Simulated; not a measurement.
## Two runs on CaGa

Structure from Materials Project entry mp-6914 (possibly hypothetical), not relaxed further.

First run: DFT, r2SCAN, PAW with the program's default frozen-core files, scalar-relativistic.

Command: `dft run input.yaml --threads 1 --pin off --max-ram 4096MiB --backend cpu --events-out ev --progress --plain --runs-dir out` The run took 83 s on 1 thread of Intel(R) Xeon(R) Platinum 8375C CPU @ 2.90GHz (Ice Lake), on a shared host.

```yaml
crystal:
  lattice:
    - [2.1247504, -5.6663137718, 0.0]
    - [2.1247504, 5.6663137718, 0.0]
    - [0.0, 0.0, 4.32819242]
  atoms:
    - { symbol: Ca, position: [0.35566138, 0.64433862, 0.75] }
    - { symbol: Ca, position: [0.64433862, 0.35566138, 0.25] }
    - { symbol: Ga, position: [0.06499498, 0.93500502, 0.75] }
    - { symbol: Ga, position: [0.93500502, 0.06499498, 0.25] }
kpoints:
  mp_grid: { grid: [9, 9, 9] }
  band_path:
    path:
      - [0.0, 0.0, 0.0]
      - [-0.5, 0.5, 0.0]
      - [-0.2851523698, 0.7148476302, 0.0]
      - [0.2851523698, 0.2851523698, 0.0]
      - [0.0, 0.0, 0.0]
      - [0.0, 0.0, 0.5]
      - [0.2851523698, 0.2851523698, 0.5]
      - [-0.2851523698, 0.7148476302, 0.5]
      - [-0.5, 0.5, 0.5]
    npoints: 14
scf:
  occupations: { method: fermi_dirac, width: 0.05 }
hamiltonian:
  xc: r2scan
  pseudopotentials: { kind: paw }
output:
  forces: true
  stress: true
  eigenvalues: true
  efg: { contact_densities: true }
  populations: true
  bader: true
  dos: { projected: true, de: 0.2, e_range: [-14, 8] }
  write_density: true
  write_potential: true
  elf: true
  volumetric_format: npy
```

Result: converged; pressure -0.04 GPa; largest force 0.042 eV/Å; no gap on the k mesh; 8 SCF iterations.

The input is then changed:

```diff
@@ -24,8 +24,8 @@
     npoints: 14
 scf:
-  occupations: { method: fermi_dirac, width: 0.05 }
+  occupations: { method: tetrahedron_uncorrected }
 hamiltonian:
   xc: r2scan
-  pseudopotentials: { kind: paw }
+  pseudopotentials: { kind: paw_fr }
 output:
   forces: true
@@ -34,9 +34,8 @@
   efg: { contact_densities: true }
   populations: true
-  bader: true
-  dos: { projected: true, de: 0.2, e_range: [-14, 8] }
-  write_density: true
-  write_potential: true
-  elf: true
-  volumetric_format: npy
+basis:
+  xc_grid: 1
+magnetization:
+  noncollinear: true
+  spin_orbit: true
```

**Question.** Predict the outcome of the changed run.

**Answer.** It converged; pressure -0.05 GPa; largest force 0.040 eV/Å; no gap on the k mesh; 10 SCF iterations.
